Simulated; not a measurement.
# LiTiTe2: competing structures

The calculation used DFT PBE, scalar-relativistic, plane waves, PAW. Settings: cutoff 420 eV, Γ-centred meshes no coarser than 0.19 Å⁻¹ for metals and 0.3 Å⁻¹ for insulators (2π included), Gaussian smearing.

These are static lattice energies at zero pressure. Larger cells and other orderings weren't all tried, so the list isn't exhaustive. For metals, differences of a few meV/atom aren't resolved. Spin–orbit coupling is left out. Magnetic atoms first started from parallel or listed moments, and other orders weren't tried. A dash marks a run without spin. The functional can misorder magnetic and non-magnetic phases.

| # | started from | space group | atoms | V (Å³/atom) | ΔE (meV/atom) | gap on mesh (eV) | net m per atom / largest site m (μB) |
| --- | --- | --- | --- | --- | --- | --- | --- |
| 1 | database cell | P-3m1 (No. 164) | 4 | 23.6 | 0 | 0.00 | 0.22 / 0.75 |
| 2 | MAX phase (211) type | P6_3/mmc (No. 194) | 8 | 24.3 | 85 | 0.00 | - |
| 3 | sites of a reported CaFeO2 cell, changed | P4/mmm (No. 123) | 4 | 23.3 | 575 | 0.00 | - |

The lowest structure: Space group P-3m1 (No. 164), trigonal, a = 3.974 Å, c = 6.909 Å. Around Li lie 6 Te at 2.92 Å (next Ti at 3.45 Å); Ti is coordinated by 6 Te at 2.83 Å; around Te lie 3 Ti at 2.83 Å and 3 Li at 2.92 Å. Its energy against the elements is -0.83 eV/atom. Formation energies are uncorrected and refer to the lowest elemental structures computed at the same level.

```
Li Ti Te
1.0
     3.97377    0.00000    0.00000
    -1.98689    3.44139    0.00000
     0.00000    0.00000    6.90882
Li Ti Te
1 1 2
Direct
  0.00000 0.00000 0.50000
  0.00000 0.00000 0.00000
  0.33333 0.66667 0.23961
  0.66667 0.33333 0.76039
```

The second: Space group P6_3/mmc (No. 194), hexagonal, a = 3.888 Å, c = 14.875 Å. Li is coordinated by 6 Te at 3.02 Å; Ti has 6 Te at 2.82 Å; around Te lie 3 Ti at 2.82 Å and 3 Li at 3.02 Å.

Run times: 10 of the runs behind this took 3.3 s to 3 min of wall time each (median 1.7 min), on 1 to 4 threads of Arm Neoverse V1 or Intel Xeon Platinum 8375C (Ice Lake), where recorded. Launch command of the longest: `dft run input.yaml --threads 1 --pin off --max-ram 2560MiB --backend cpu --events-out ev --progress --plain --runs-dir out`. Some hosts were shared, and the program was a development build.
